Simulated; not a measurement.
# CdO (Monteponite) (Fm-3m): settings compared

The runs below take CdO (Monteponite) through band structure, single point, equation of state, with LDA, PBE+D3(BJ).

Program: an electronic-structure code. These are calculated values, not measurements. Logs are shortened: lines on timing, memory, paths and dates and some standing lists are left out, and cuts for length are marked.

## Step 1: The structure

It takes space group Fm-3m (No. 225, cubic). The conventional cell has a = 4.699 Å, b = 4.699 Å, c = 4.699 Å, α = 90.00°, β = 90.00°, γ = 90.00°. Cd (site symmetry m-3m) is surrounded by 6 O at 2.35 Å. Around O (site symmetry m-3m) lie 6 Cd at 2.35 Å.

## Step 2: Band structure, LDA, spin-orbit coupling, no magnetisation

Contents of input.yaml:

```yaml
crystal:
  lattice:
    - [0.0, 2.3495, 2.3495]
    - [2.3495, 0.0, 2.3495]
    - [2.3495, 2.3495, 0.0]
  atoms:
    - { symbol: Cd, position: [0.0, 0.0, 0.0] }
    - { symbol: O, position: [0.5, 0.5, 0.5] }
hamiltonian:
  xc: lda
  pseudopotentials: { kind: paw_fr }
magnetization:
  noncollinear: true
  spin_orbit: true
kpoints:
  mp_grid: { grid: [10, 10, 10] }
  band_path:
    path:
      - [[0.0, 0.0, 0.0], [0.5, 0.0, 0.5], [0.5, 0.25, 0.75], [0.375, 0.375, 0.75], [0.0, 0.0, 0.0], [0.5, 0.5, 0.5], [0.625, 0.25, 0.625], [0.5, 0.25, 0.75], [0.5, 0.5, 0.5], [0.375, 0.375, 0.75]]
      - [[0.625, 0.25, 0.625], [0.5, 0.0, 0.5]]
    npoints: 14
scf:
  occupations: { method: fermi_dirac, width: 0.05 }
  n_extra_bands: 6
output:
  forces: true
  stress: true
  eigenvalues: true
  fatbands: true
```

Potentials or basis: built-in PAW.

The run is started by

```
$ dft run input.yaml --threads 2 --pin off --max-ram 5120MiB --backend cpu --events-out ev --progress --plain --runs-dir out
```

What it wrote:

```text
Warning: RAYON_NUM_THREADS=2 ignored (pool sized by the plan → 2); use --threads N
scf.n_extra_bands = 6 over 26 filled bands (N_el = 26.0): the run solves 32 bands
Engine: dft, aarch64-unknown-linux-gnu
Pseudopotentials: kind: paw_fr
Pseudopotential: Cd, paw_fr, valence charge 20, recommended cutoff 420 eV (normal), Cd.paw#standard-fr
Pseudopotential: O, paw_fr, valence charge 6, recommended cutoff 420 eV (normal), O.paw#standard-fr
Functional definition: SPW92
  exchange = slater_x
  correlation = pw_c
non-collinear run that drives no moment, with spin-orbit: no starting moment large enough to seed its density (crystal.atoms[].spin), no starting occupations that ask for one, no magnetisation constraint and no magnetic field, so the semilocal B_xc is pinned to zero
Crystal: 2 atoms, lattice volume = 25.939 Å³
Basis set: ecut = 420 eV, 531 PW (Γ)
Bands: 32, of which v1, the nominal top of the filled ones, is band 26 counted from 1 (25 counted from 0)
Symmetry: 48 space group operations + 48 with time reversal
Magnetic group: BNS 225.117 (UNI 1619), of the structure as read, at distance tolerance 3.0e-5 Å
k-points: 47 of 1000
Projection manifold: j_resolved (fully-relativistic pseudo-atomic orbitals)
Non-local potential: Cd, projectors of the file, l = 0: 3, l = 1: 4, l = 2: 4, l = 3: 2
Non-local potential: O, projectors of the file, l = 0: 2, l = 1: 4, l = 2: 2
PAW form: soft (Blöchl's): semilocal exchange-correlation on the pseudo side does not see the compensation charge
PAW frozen core: Cd, regenerated for the run's functional, and the local potential with it (the file was generated under x = pbe(κ = 0.804, μ = 0.2195149727645171), c = pbe(β = 0.06672455060314922))
PAW frozen core: O, regenerated for the run's functional, and the local potential with it (the file was generated under x = pbe(κ = 0.804, μ = 0.2195149727645171), c = pbe(β = 0.06672455060314922))
PAW one-centre angular grid: Cd, 590 points (default); XC on 64 Gauss nodes
PAW one-centre angular grid: O, 110 points (default); XC on 64 Gauss nodes
Initial density: superposition of atomic densities (chi_scale 0.1, normalization cell, long waves kept (reshape's long-wave potential 0.00 eV rms))
Initial wavefunctions: pseudopotential atomic-orbital guess
Functional: x = slater, c = lda
SCF iter   1: F=—  HF=-8675.823798 eV  |F-HF|=—  |Δ(HF+E_count)|=         —  Δρ=9.66e-2  dr2=1.81e0  dr2_m=0.00e0 (ungated)  ethr=3.10e-3  |M|=0.00e0 ∫|m|=0.00e0 μB  |m|>n=0.0e0 m-floor=0.0e0 τ_xc=0.0e0  β_m=0.30  ⟨swp⟩=7.8  Hψ=3784  notcnv=0
preconditioner: auto → none  [insulator: Δε(μ)=0.390 eV  Ē_g=14.644 eV  σ=0.050 eV  W_gap=0.95  n_scr=14 (ndim 8)  ℏωp=30.9 eV  f_vac=0.000  D(μ)=0.04/eV (n_scr^D=0)  ε∞_Penn≈5.5]
SCF iter   2: F=—  HF=-8675.333656 eV  |F-HF|=—  |Δ(HF+E_count)|=   4.90e-1  Δρ=2.78e-2  dr2=1.31e-1  dr2_m=0.00e0 (ungated)  ethr=3.10e-3  |M|=0.00e0 ∫|m|=0.00e0 μB  |m|>n=0.0e0 m-floor=0.0e0 τ_xc=0.0e0  β_m=0.31  ⟨swp⟩=2.4  Hψ=1451  notcnv=0  defer=86
SCF iter   3: F=—  HF=-8675.314521 eV  |F-HF|=—  |Δ(HF+E_count)|=   1.91e-2  Δρ=1.80e-2  dr2=3.42e-2  dr2_m=0.00e0 (ungated)  ethr=5.04e-4  |M|=0.00e0 ∫|m|=0.00e0 μB  |m|>n=0.0e0 m-floor=0.0e0 τ_xc=0.0e0  β_m=0.43  ⟨swp⟩=2.1  Hψ=1084  notcnv=0  defer=88
SCF iter   4: F=—  HF=-8675.315777 eV  |F-HF|=—  |Δ(HF+E_count)|=   1.26e-3  Δρ=5.72e-3  dr2=3.10e-3  dr2_m=0.00e0 (ungated)  ethr=1.32e-4  |M|=0.00e0 ∫|m|=0.00e0 μB  |m|>n=0.0e0 m-floor=0.0e0 τ_xc=0.0e0  β_m=0.53  ⟨swp⟩=2.5  Hψ=1149  notcnv=0  defer=88
SCF iter   5: F=—  HF=-8675.316647 eV  |F-HF|=—  |Δ(HF+E_count)|=   8.70e-4  Δρ=3.35e-4  dr2=7.21e-6  dr2_m=0.00e0 (ungated)  ethr=1.19e-5  |M|=0.00e0 ∫|m|=0.00e0 μB  |m|>n=0.0e0 m-floor=0.0e0 τ_xc=0.0e0  β_m=0.71  ⟨swp⟩=1.6  Hψ=1032  notcnv=0  defer=88
SCF iter   6: F=—  HF=-8675.316660 eV  |F-HF|=—  |Δ(HF+E_count)|=   1.30e-5  Δρ=5.73e-5  dr2=4.74e-7  dr2_m=0.00e0 (ungated)  ethr=2.77e-8  |M|=0.00e0 ∫|m|=0.00e0 μB  |m|>n=0.0e0 m-floor=0.0e0 τ_xc=0.0e0  β_m=0.85  ⟨swp⟩=1.5  Hψ=921  notcnv=0  defer=88
SCF iter   7: F=-8675.316660 eV  HF=-8675.316660 eV  |F-HF|=6.78e-10  |Δ(HF+E_count)|=   1.61e-7  Δρ=2.52e-6  dr2=1.16e-9  dr2_m=0.00e0 (ungated)  ethr=3.85e-10  |M|=0.00e0 ∫|m|=0.00e0 μB  |m|>n=0.0e0 m-floor=0.0e0 τ_xc=0.0e0  ⟨swp⟩=8.8  Hψ=3161  notcnv=0
SCF 1 converged in 7 iterations: F = -8675.316660 eV  dr2 = 1.16e-9
NSCF: frozen V_eff on 142 k-points
SCF converged after 7 iterations
Magnetization: |M| = 0.0000 μB,  M = (+0.0000, +0.0000, +0.0000) μB
Absolute magnetization: 0.0000 μB (∫|m|)
  site 0: m = (+0.0000, +0.0000, +0.0000) μB, |m| = 0.0000 μB  (R = 0.97 Å)
  site 1: m = (+0.0000, +0.0000, +0.0000) μB, |m| = 0.0000 μB  (R = 0.97 Å)
Free energy (F): -8675.316660 eV
Harris-Foulkes:  -8675.316660 eV  (|F-HF|=6.78e-10)
Internal energy: -8675.316124 eV  (E = F + TS)
E sigma→0 (E₀):  -8675.316392 eV
Entropy (-TS):   -0.000536 eV (-0.268 meV/atom)
Fermi energy:    12.460375 eV
--- Per-component energies (eV) ---
  E_band       = -360.838010
  E_kinetic    = 678.307410
  E_local      = -3037.671705  (includes V_loc(G=0)·N_el)
  E_nonlocal   = 91.115130
  E_hartree    = 1400.572296
  E_xc         = -247.466345
  E_vxc        = -313.901985  (∫ρ·V_xc dr)
  E_paw        = -4097.443432  (= ΣΔE_a)
  E_vpaw       = -579.834984  (= ΣTr[D̂ρ^β])
  E_aug_tail   = 0.002430  (compensation charges beyond the density's cutoff)
  E_ewald      = -3463.600073
  E_core_change = 0.868164  (= ΣΔE_core)
  E_smearing   = -0.000536  (= −TS)
  E_closure    = 0.000000  (closes the sum)
  Σ components = -8675.316660   (vs F -8675.316660, Δ=0.00e0)
--- Forces (eV/Å), atoms counted from 1 ---
  atom   1  Cd    -0.00000000     0.00000000    -0.00000000
  atom   2  O      0.00000000     0.00000000     0.00000000
  max |Σ_I F_I| component: 1.79e-29 eV/Å
--- Stress (GPa, compression-positive) ---
       -6.185521       0.000000      -0.000000
        0.000000      -6.185521       0.000000
       -0.000000       0.000000      -6.185521
  P = ⅓ Tr σ = -6.1855 GPa (-61.855 kbar)
--- Band table (eV; the first three rows and the last of 47) ---
  k-point 0: bands = ["-87.8216", "-87.8216", "-53.0912", "-53.0912", "-47.1949", "-47.1949", "-47.1949", "-47.1949", "-4.8361", "-4.8361", "5.3209", "5.3209", "5.3209", "5.3209", "5.9084", "5.9084", "6.1228", "6.1228", "6.1228", "6.1228", "10.8405", "10.8405", "10.9077", "10.9077", "10.9077", "10.9077", "11.7753", "11.7753", "26.6470", "26.6470", "29.1452", "29.1452"]
  k-point 1: bands = ["-87.8215", "-87.8215", "-53.0917", "-53.0917", "-47.1963", "-47.1963", "-47.1952", "-47.1952", "-4.7630", "-4.7630", "5.2985", "5.2985", "5.3108", "5.3108", "5.9121", "5.9121", "6.0266", "6.0266", "6.0948", "6.0948", "9.9940", "9.9940", "11.0152", "11.0152", "11.0490", "11.0490", "12.8103", "12.8103", "25.5932", "25.5932", "27.8758", "27.8758"]
  k-point 2: bands = ["-87.8213", "-87.8213", "-53.0930", "-53.0930", "-47.1999", "-47.1999", "-47.1960", "-47.1960", "-4.5645", "-4.5645", "5.1961", "5.1961", "5.2215", "5.2215", "5.7641", "5.7641", "5.9688", "5.9688", "6.0876", "6.0876", "9.0828", "9.0828", "11.3937", "11.3937", "11.4038", "11.4038", "14.1761", "14.1761", "23.3564", "23.3564", "26.4336", "26.4336"]
  k-point 46: bands = ["-87.8202", "-87.8202", "-53.0983", "-53.0983", "-47.2085", "-47.2085", "-47.2045", "-47.2045", "-4.0496", "-4.0496", "5.1134", "5.1134", "5.5244", "5.5244", "5.7551", "5.7551", "6.2622", "6.2622", "6.7732", "6.7732", "8.9349", "8.9349", "9.5021", "9.5021", "10.3384", "10.3384", "17.8023", "17.8023", "20.8139", "20.8139", "21.3651", "21.3651"]
```

Wall time 10 s (2 threads of Arm Neoverse V2, shared host); peak memory 0.38 GiB.

What came out:

```yaml
Free_energy: -8675.3167 eV
Pressure: -6.2 GPa
Band_gap_on_the_k_mesh: none (metal or under the smearing width)
```

Levels at the corners of the path, in eV from the Fermi level:
```tsv
point	band 24	band 25	band 26	band 27	band 28	band 29
Γ	-1.55	-1.55	-1.55	-0.69	-0.69	14.19
X	-2.59	-2.51	-2.51	3.48	3.48	8.17
W	-3.20	-2.09	-2.09	5.62	5.62	8.49
K	-3.10	-1.46	-1.46	5.04	5.04	8.19
Γ	-1.55	-1.55	-1.55	-0.69	-0.69	14.19
L	-0.18	-0.15	-0.15	4.09	4.09	6.98
U	-3.10	-1.46	-1.46	5.04	5.04	8.19
W	-3.20	-2.09	-2.09	5.62	5.62	8.49
L	-0.18	-0.15	-0.15	4.09	4.09	6.98
K	-3.10	-1.46	-1.46	5.04	5.04	8.19
U	-3.10	-1.46	-1.46	5.04	5.04	8.19
X	-2.59	-2.51	-2.51	3.48	3.48	8.17
```

Caveat: the pressure holds a Pulay correction of +0.7 GPa for the finite cutoff; the PAW data sets come from PBE, with cores solved anew for the run's functional, which leaves a small shift of forces and pressure; this crystal is a semiconductor, whose small gap the functional closes, so the metal is an error of the method.

(Continued in part 2 of 2.)
